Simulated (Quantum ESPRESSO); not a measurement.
SnSeS:

```
Sn Se S
1.0
     3.76020    0.00000    0.00000
    -1.88010    3.25643    0.00000
     0.00000    0.00000    6.36403
Sn Se S
1 1 1
Direct
  0.33333 0.66667 0.00765
  0.00000 0.00000 0.75771
  0.66667 0.33333 0.23464
```

The cell comes from a database or a generator and needn't be the stable form of this composition.

Base run:

| Item | Value |
| --- | --- |
| Program | Quantum ESPRESSO 7.5 |
| Functional | PBEsol |
| Potentials or basis | GBRV 1.5 PBEsol |
| Cutoff | 925 eV |
| Density cutoff | 7401 eV |
| k mesh | 8 × 8 × 4 |
| Occupations | fermi-dirac, width 0.05 eV |
| Spin | no spin polarisation |

Its results: band gap on the k mesh 0.92 eV, indirect (least direct gap 1.31 eV); pressure -0.8 GPa; largest force 0.053 eV/Å.

The run is repeated on the same cell with these changes: functional from PBEsol to LDA; potentials or basis from GBRV 1.5 PBEsol to GBRV 1.5 LDA. What comes out?

Band gap on the k mesh 0.84 eV, indirect (least direct gap 1.17 eV); pressure -2.3 GPa; largest force 0.068 eV/Å.

Caveats: spin-orbit coupling is left out, which moves the levels of the heavy elements; this functional lacks dispersion, which binds the layers, so the pressure and a relaxed spacing across them are unreliable (some runs); some levels on the path didn't converge (some runs).

Wall time of the runs with 3 atoms in the input: PBEsol single point, 49 s; LDA band structure, 2.9 min. They ran on 2 MPI ranks of Arm Neoverse V1. The times give a sense of scale, and aren't a controlled comparison. The hosts were shared with other jobs.
